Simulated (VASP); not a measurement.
CuPd (Skaergaardite):

```
CELL_PARAMETERS angstrom
2.98800 0.00000 0.00000
0.00000 2.98800 0.00000
0.00000 0.00000 2.98800
ATOMIC_POSITIONS crystal
Cu 0.00000 0.00000 0.00000
Pd 0.50000 0.50000 0.50000
```

```yaml
Program: VASP 6.6.1
Task: relaxation of cell and atoms
Functional: AM05
Potentials_or_basis: VASP PAW PBE potentials, release 64 (Cu, Pd)
Cutoff: 600 eV
k_mesh: 12 × 12 × 12
Occupations: methfessel-paxton, width 0.1 eV
Spin: no spin polarisation
```

At the start: pressure -4.9 GPa; volume 13.34 Å³/atom.

Q: How do energy, volume and symmetry change on relaxing?

A: Over 3 steps the energy falls by 5.9 meV/atom and the volume is 12.97 Å³/atom (-2.8 %); space group Pm-3m (No. 221, to 0.05 Å).

Step by step:
| step | energy change (eV) | largest force (eV/Å) | pressure (GPa) | volume (Å³) |
| --- | --- | --- | --- | --- |
| 1 | 0.0000 | 0.0000 | -4.88 | 26.68 |
| 2 | 0.0025 | 0.0000 | 5.93 | 25.14 |
| 3 | -0.0118 | 0.0000 | 0.01 | 25.93 |

Final structure:
```xyz
2
Lattice="2.9599 0.0000 0.0000 0.0000 2.9599 0.0000 0.0000 0.0000 2.9599" Properties=species:S:1:pos:R:3 pbc="T T T"
Cu    0.0000    0.0000    0.0000
Pd    1.4799    1.4799    1.4799
```

Caveat: the PAW data sets were made with another functional, which shifts forces and pressure a little.

Timing: the AM05 cell relaxation behind this (2 atoms in its input) needed 41 s on one MPI rank of Intel Xeon Platinum 8488C (Sapphire Rapids). Command: `mpirun -np 1 vasp_std > vasp.out`. The host was shared with other jobs.
